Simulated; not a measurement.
## Sb: equation of state with LDA

The system is Sb.

```
Sb
1.0
     3.16000    0.00000    0.00000
     0.00000    3.16000    0.00000
     0.00000    0.00000    3.16000
Sb
1
Direct
  0.00000 0.00000 0.00000
```

This isn't the form of Sb at room conditions, which is rhombohedral.

- Program: an electronic-structure code
- Task: equation of state
- Functional: LDA
- Potentials or basis: all-electron LAPW, scalar-relativistic
- Basis error allowed: 0.001 eV/atom
- k mesh: 8 × 8 × 8
- Occupations: fermi-dirac, width 0.05 eV
- Spin: no spin polarisation

```json
{"Equilibrium volume": "28.34 Å³/atom (rough: see the caveat)", "Bulk modulus": "69 GPa (rough)"}
```

Energy against volume, from the lowest point:
```csv
volume (Å³/atom),energy (meV/atom)
29.661,0.00
30.292,13.20
30.923,30.45
31.554,51.24
32.186,75.14
32.817,101.78
33.448,130.79
```

All runs of the series together: 13 s on 1 thread of Intel(R) Xeon(R) 6975P-C (Granite Rapids), with other jobs on the host.

Caveat: the minimum lies near or beyond the end of the volumes run. The run has no spin-orbit coupling, so splittings on Sb are missing.
